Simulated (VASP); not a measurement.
Runs of VASP 6.6.1 on ErS. The structure is cubic, space group Fm-3m (No. 225). Conventional cell: a = 5.442 Å, b = 5.442 Å, c = 5.442 Å, α = 90.00°, β = 90.00°, γ = 90.00°. Er (site symmetry m-3m) is surrounded by 6 S at 2.72 Å. S (site symmetry m-3m) has 6 Er at 2.72 Å as nearest neighbours. 

```tsv
level	pressure (GPa)	moment (μB)
LDA	-	(a)
revPBE	-	2.30
PBEsol	-	2.30
PW91	-	2.30
SCAN	2.7	2.38
r2SCAN	(b)	2.68
RPBE	-	2.30
AM05	-	2.28
```

Alike in all rows: task band structure; potentials or basis VASP PAW PBE potentials, release 64 (Er, S); spin collinear, ferromagnetic start; cell as given; k mesh 6 × 6 × 6; cutoff (eV) 520; smearing fermi-dirac 0.05 eV.

Task: Fill in the values left out.

Result: (a) 2.27; (b) 3.3.

Caveats: the magnetic or orbital state may not be the lowest; the PAW data sets were made with another functional, which shifts forces and pressure a little.

Runs at the PBE level aren't shown here.

Timing: 8 timed runs behind this (inputs of 2 atoms) needed 6.5 to 37 min of wall time each (median 7.5 min), on one MPI rank of Intel Xeon Platinum 8259CL (Skylake/Cascade Lake). The hosts were shared with other jobs, which can slow a run.
